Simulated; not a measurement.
Geometry optimisation: input, command and trajectory.

```yaml
crystal:
  lattice:
    - [3.7950802123, 0.0, 0.0]
    - [0.0, 3.7950802123, 0.0]
    - [0.0, 0.0, 10.2657216524]
  atoms:
    - { symbol: "Y", position: [0.0, 0.0, 0.0] }
    - { symbol: "Y", position: [0.5, 0.5, 0.5] }
    - { symbol: Si, position: [0.0, 0.0, 0.3813238207] }
    - { symbol: Si, position: [0.5, 0.5, 0.1186761793] }
    - { symbol: Si, position: [0.5, 0.5, 0.8813238207] }
    - { symbol: Si, position: [0.0, 0.0, 0.6186761793] }
    - { symbol: Ir, position: [0.0, 0.5, 0.25] }
    - { symbol: Ir, position: [0.5, 0.0, 0.25] }
    - { symbol: Ir, position: [0.5, 0.0, 0.75] }
    - { symbol: Ir, position: [0.0, 0.5, 0.75] }
basis:
  ecutwfc: 420
kpoints:
  mp_grid: { grid: [10, 10, 4] }
hamiltonian:
  xc: pbesol
scf:
  occupations: { method: gaussian, width: 0.1 }
output:
  forces: true
  stress: true
  eigenvalues: true
relax:
  adjacent_minimum: "off"
  f_tol: 0.008
  max_steps: 40
  cell: { stress_tol: 0.015, fix: [a, b, gamma] }
```

```bash
dft run input.yaml --threads 1 --pin off --max-ram 2560MiB --backend cpu --events-out ev --progress --plain --runs-dir out
```

Theory: DFT PBEsol, scalar-relativistic, plane waves, PAW.

Of 6 frames 5 are shown, positions in Å and forces in eV/Å; the SCF threshold varies from step to step. Steps run on the plane waves of an earlier cell, with a Pulay correction in the pressure. The basis is chosen afresh for the last frame, the zero of the energies, and at times for earlier ones too; energy and pressure can step there, also at an unchanged geometry. Where two frames share a geometry here, they differ by under 2 meV/atom and 0.3 GPa.

```xyz
10
Lattice="3.7951 0.0000 0.0000 0.0000 3.7951 0.0000 0.0000 0.0000 10.2657" Properties=species:S:1:pos:R:3:forces:R:3 pbc="T T T" step=1 free_energy_over_end_meV_per_atom=4.07 pressure_GPa=23.53
Y     0.0000    0.0000    0.0000    0.0000    0.0000    0.0000
Y     1.8975    1.8975    5.1329    0.0000    0.0000    0.0000
Si    0.0000    0.0000    3.9146    0.0000    0.0000    0.5147
Si    1.8975    1.8975    1.2183    0.0000    0.0000   -0.5147
Si    1.8975    1.8975    9.0474    0.0000    0.0000    0.5147
Si    0.0000    0.0000    6.3512    0.0000    0.0000   -0.5147
Ir    0.0000    1.8975    2.5664    0.0000    0.0000    0.0000
Ir    1.8975    0.0000    2.5664    0.0000    0.0000    0.0000
Ir    1.8975    0.0000    7.6993    0.0000    0.0000    0.0000
Ir    0.0000    1.8975    7.6993    0.0000    0.0000    0.0000
10
Lattice="3.7951 0.0000 0.0000 0.0000 3.7951 0.0000 0.0000 0.0000 10.4124" Properties=species:S:1:pos:R:3:forces:R:3 pbc="T T T" step=2 free_energy_over_end_meV_per_atom=0.30 pressure_GPa=19.10
Y     0.0000    0.0000    0.0000    0.0000    0.0000    0.0000
Y     1.8975    1.8975    5.2062    0.0000    0.0000    0.0000
Si    0.0000    0.0000    3.9828    0.0000    0.0000    0.0870
Si    1.8975    1.8975    1.2234    0.0000    0.0000   -0.0870
Si    1.8975    1.8975    9.1890    0.0000    0.0000    0.0870
Si    0.0000    0.0000    6.4296    0.0000    0.0000   -0.0870
Ir    0.0000    1.8975    2.6031    0.0000    0.0000    0.0000
Ir    1.8975    0.0000    2.6031    0.0000    0.0000    0.0000
Ir    1.8975    0.0000    7.8093    0.0000    0.0000    0.0000
Ir    0.0000    1.8975    7.8093    0.0000    0.0000    0.0000
10
Lattice="3.7951 0.0000 0.0000 0.0000 3.7951 0.0000 0.0000 0.0000 10.3901" Properties=species:S:1:pos:R:3:forces:R:3 pbc="T T T" step=3 free_energy_over_end_meV_per_atom=0.11 pressure_GPa=19.53
Y     0.0000    0.0000    0.0000    0.0000    0.0000    0.0000
Y     1.8975    1.8975    5.1951    0.0000    0.0000    0.0000
Si    0.0000    0.0000    3.9762    0.0000    0.0000    0.0660
Si    1.8975    1.8975    1.2188    0.0000    0.0000   -0.0660
Si    1.8975    1.8975    9.1713    0.0000    0.0000    0.0660
Si    0.0000    0.0000    6.4139    0.0000    0.0000   -0.0660
Ir    0.0000    1.8975    2.5975    0.0000    0.0000    0.0000
Ir    1.8975    0.0000    2.5975    0.0000    0.0000    0.0000
Ir    1.8975    0.0000    7.7926    0.0000    0.0000    0.0000
Ir    0.0000    1.8975    7.7926    0.0000    0.0000    0.0000
10
Lattice="3.7951 0.0000 0.0000 0.0000 3.7951 0.0000 0.0000 0.0000 10.3780" Properties=species:S:1:pos:R:3:forces:R:3 pbc="T T T" step=4 free_energy_over_end_meV_per_atom=0.05 pressure_GPa=19.59
Y     0.0000    0.0000    0.0000    0.0000    0.0000    0.0000
Y     1.8975    1.8975    5.1890    0.0000    0.0000    0.0000
Si    0.0000    0.0000    3.9757    0.0000    0.0000   -0.0111
Si    1.8975    1.8975    1.2134    0.0000    0.0000    0.0111
Si    1.8975    1.8975    9.1647    0.0000    0.0000   -0.0111
Si    0.0000    0.0000    6.4024    0.0000    0.0000    0.0111
Ir    0.0000    1.8975    2.5945    0.0000    0.0000    0.0000
Ir    1.8975    0.0000    2.5945    0.0000    0.0000    0.0000
Ir    1.8975    0.0000    7.7835    0.0000    0.0000    0.0000
Ir    0.0000    1.8975    7.7835    0.0000    0.0000    0.0000
10
Lattice="3.7951 0.0000 0.0000 0.0000 3.7951 0.0000 0.0000 0.0000 10.3777" Properties=species:S:1:pos:R:3:forces:R:3 pbc="T T T" step=6 free_energy_over_end_meV_per_atom=0.00 pressure_GPa=19.62
Y     0.0000    0.0000    0.0000    0.0000    0.0000    0.0000
Y     1.8975    1.8975    5.1889    0.0000    0.0000    0.0000
Si    0.0000    0.0000    3.9750    0.0000    0.0000    0.0001
Si    1.8975    1.8975    1.2138    0.0000    0.0000   -0.0001
Si    1.8975    1.8975    9.1639    0.0000    0.0000    0.0001
Si    0.0000    0.0000    6.4027    0.0000    0.0000   -0.0001
Ir    0.0000    1.8975    2.5944    0.0000    0.0000    0.0000
Ir    1.8975    0.0000    2.5944    0.0000    0.0000    0.0000
Ir    1.8975    0.0000    7.7833    0.0000    0.0000    0.0000
Ir    0.0000    1.8975    7.7833    0.0000    0.0000    0.0000
```

The run took 3.3 min on 1 thread of Arm Neoverse V2, with other jobs on the host, peak memory 0.7 GiB.

Spin–orbit coupling is left out, which can shift energies with elements as heavy as these.